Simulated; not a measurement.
A surface is cut from this relaxed crystal of Al₂O₃:

```yaml
crystal:
  lattice:
    - [2.37957, 1.37385, 4.33164]
    - [-2.37957, 1.37385, 4.33164]
    - [0.00000, -2.74769, 4.33164]
  atoms:
    - { symbol: Al, position: [0.85192, 0.85192, 0.85192] }
    - { symbol: Al, position: [0.64808, 0.64808, 0.64808] }
    - { symbol: Al, position: [0.14808, 0.14808, 0.14808] }
    - { symbol: Al, position: [0.35192, 0.35192, 0.35192] }
    - { symbol: O, position: [0.05639, 0.44361, 0.75000] }
    - { symbol: O, position: [0.75000, 0.05639, 0.44361] }
    - { symbol: O, position: [0.44361, 0.75000, 0.05639] }
    - { symbol: O, position: [0.94361, 0.55639, 0.25000] }
    - { symbol: O, position: [0.25000, 0.94361, 0.55639] }
    - { symbol: O, position: [0.55639, 0.25000, 0.94361] }
```

Miller indices refer to the conventional cell of R-3c (No. 167), a = 4.759 Å, b = 4.759 Å, c = 12.995 Å, α = 90.00°, β = 90.00°, γ = 120.00°. The bulk's gap is 7.14 eV.

The (012) slab of 17 planes, 11.8 Å thick with 15 Å of vacuum as cut; outer planes O (top) and O (bottom).

Level of theory: DFT r2SCAN, scalar-relativistic, plane waves, PAW. Cutoff 500 eV; k points 6×5×1 on the computed 34-atom cell (Γ-centred); Gaussian smearing, width 0.05 eV; no spin polarisation. The cell repeats along c with a dipole correction in the vacuum.

The slab isn't stoichiometric (Al6O11), so its surface energy depends on the chemical potentials; it is given with the excess atoms taken from the element's standard state, a limit at which the compound may itself be unstable, so the figure can be too low.

Results for the relaxed slab:

For the relaxed slab, the surface energy with the excess atoms taken from the elements is 3.81 J/m², the gap of the slab on the mesh is 3.39 eV and the bulk valence band top under the vacuum level is 8.97 eV. The bulk conduction band bottom under the vacuum level is 1.84 eV.

Relaxation lowers the energy by 2.039 J/m² a face; the largest move is 1.237 Å.

```csv
plane (bottom to top),atoms,"spacing to next, bulk (Å)",relaxed (Å),change (%)
1,O2,1.348,0.926,-31.3
2,O2,0.357,0.234,-34.5
3,Al2,0.709,0.969,+36.6
4,O2,0.709,0.737,+3.9
5,Al2,0.357,0.302,-15.5
6,O2,1.348,1.361,+1.0
7,O2,0.357,0.349,-2.1
8,Al2,0.709,0.714,+0.6
9,O2,0.709,0.714,+0.6
10,Al2,0.357,0.349,-2.1
11,O2,1.348,1.361,+1.0
12,O2,0.357,0.302,-15.5
13,Al2,0.709,0.737,+3.8
14,O2,0.709,0.969,+36.6
15,Al2,0.357,0.234,-34.4
16,O2,1.348,0.925,-31.3
17,O2,,,
```

The gap is read on a mesh, which can miss the band edges, so it can be too wide.

Cost: 5 of the runs behind this took 4.1 s to 10 min of wall time each (median 11 s), on 1 to 4 threads of AMD EPYC 9R45 (Zen 5) or Intel Xeon 6975P-C (Granite Rapids), where recorded. Among them: r2SCAN cell relaxation (10 atoms), 11 s on 2 threads; r2SCAN single point (2 runs, 10 to 34 atoms), 4.3 to 40 s each on 4 threads; r2SCAN relaxation (34 atoms), 10 min on 4 threads. Launch command of the longest: `dft run input.yaml --threads 4 --pin off --max-ram 10240MiB --backend cpu --events-out ev --progress --plain --runs-dir out`. Each time covers all that its run computed. Some hosts were shared with other jobs. The program was a development build.
